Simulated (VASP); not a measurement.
Wanted: the native input for a VASP 6.6.1 run.

- Task: band structure
- Functional: TB-mBJ
- Potentials or basis: VASP PAW PBE potentials, release 64 (Se, Ge_d)
- Cutoff: 520 eV
- k mesh: 3 × 7 × 6
- Occupations: fermi-dirac, width 0.05 eV
- Spin: no spin polarisation
- Further INCAR settings: ALGO = Normal; EDIFF = 1e-06

Crystal: GeSe.

```
CELL_PARAMETERS angstrom
10.79000 0.00000 0.00000
0.00000 3.82000 0.00000
0.00000 0.00000 4.38000
ATOMIC_POSITIONS crystal
Se 0.14800 0.25000 0.50300
Se 0.64800 0.25000 0.99700
Se 0.35200 0.75000 0.00300
Se 0.85200 0.75000 0.49700
Ge 0.87900 0.25000 0.10600
Ge 0.37900 0.25000 0.39400
Ge 0.62100 0.75000 0.60600
Ge 0.12100 0.75000 0.89400
```

The input as run:

POSCAR

```
GeSe
1.0
   10.7900000000      0.0000000000      0.0000000000
    0.0000000000      3.8200000000      0.0000000000
    0.0000000000      0.0000000000      4.3800000000
Se Ge
4 4
Direct
    0.1480000000      0.2500000000      0.5030000000
    0.6480000000      0.2500000000      0.9970000000
    0.3520000000      0.7500000000      0.0030000000
    0.8520000000      0.7500000000      0.4970000000
    0.8790000000      0.2500000000      0.1060000000
    0.3790000000      0.2500000000      0.3940000000
    0.6210000000      0.7500000000      0.6060000000
    0.1210000000      0.7500000000      0.8940000000
```

INCAR.step1

```
PREC = Accurate ; ENCUT = 520
EDIFF = 1E-5 ; ISMEAR = -1
SIGMA = 0.05 ; LREAL = F
LASPH = T ; NELM = 100
ALGO = Normal ; ISIF = 2
LWAVE = T ; LCHARG = F
GGA = PE
```

INCAR.step2

```
PREC = Accurate ; ENCUT = 520
EDIFF = 1E-6 ; ISMEAR = -1
SIGMA = 0.05 ; LREAL = F
LASPH = T ; NELM = 100
ALGO = Normal ; ISIF = 2
LWAVE = F ; LCHARG = F
METAGGA = MBJ ; ISTART = 1
```

KPOINTS

```
Automatic mesh
0
Gamma
  3 7 6
```

KPOINTS_OPT

```
path GXSYGZURTZ,YT,UX,SR
15
line-mode
reciprocal
 0.0000000000  0.0000000000  0.0000000000  G
 0.0000000000  0.5000000000  0.0000000000  X

 0.0000000000  0.5000000000  0.0000000000  X
 0.0000000000  0.5000000000  0.5000000000  S

 0.0000000000  0.5000000000  0.5000000000  S
 0.0000000000  0.0000000000  0.5000000000  Y

 0.0000000000  0.0000000000  0.5000000000  Y
 0.0000000000  0.0000000000  0.0000000000  G

 0.0000000000  0.0000000000  0.0000000000  G
 0.5000000000  0.0000000000  0.0000000000  Z

 0.5000000000  0.0000000000  0.0000000000  Z
 0.5000000000  0.5000000000  0.0000000000  U

 0.5000000000  0.5000000000  0.0000000000  U
 0.5000000000  0.5000000000  0.5000000000  R

 0.5000000000  0.5000000000  0.5000000000  R
 0.5000000000  0.0000000000  0.5000000000  T

 0.5000000000  0.0000000000  0.5000000000  T
 0.5000000000  0.0000000000  0.0000000000  Z

 0.0000000000  0.0000000000  0.5000000000  Y
 0.5000000000  0.0000000000  0.5000000000  T

 0.5000000000  0.5000000000  0.0000000000  U
 0.0000000000  0.5000000000  0.0000000000  X

 0.0000000000  0.5000000000  0.5000000000  S
 0.5000000000  0.5000000000  0.5000000000  R
```

Potentials or basis: VASP PAW PBE potentials, release 64 (Se, Ge_d).

Run with:

```bash
$ cat potpaw_PBE.64/Se/POTCAR potpaw_PBE.64/Ge_d/POTCAR > POTCAR
$ cp INCAR.step1 INCAR
$ mpirun -np 1 vasp_std > vasp.out
$ cp INCAR.step2 INCAR
$ mpirun -np 1 vasp_std > vasp.out
```

It gave:

The band gap on the k mesh is 1.00 eV, indirect (least direct gap 1.07 eV) and the band gap along the path is 1.00 eV, indirect (least direct gap 1.07 eV).

It took 13 min on 1 thread of Intel(R) Xeon(R) 6975P-C (Granite Rapids) (shared host), peak memory 0.55 GiB.
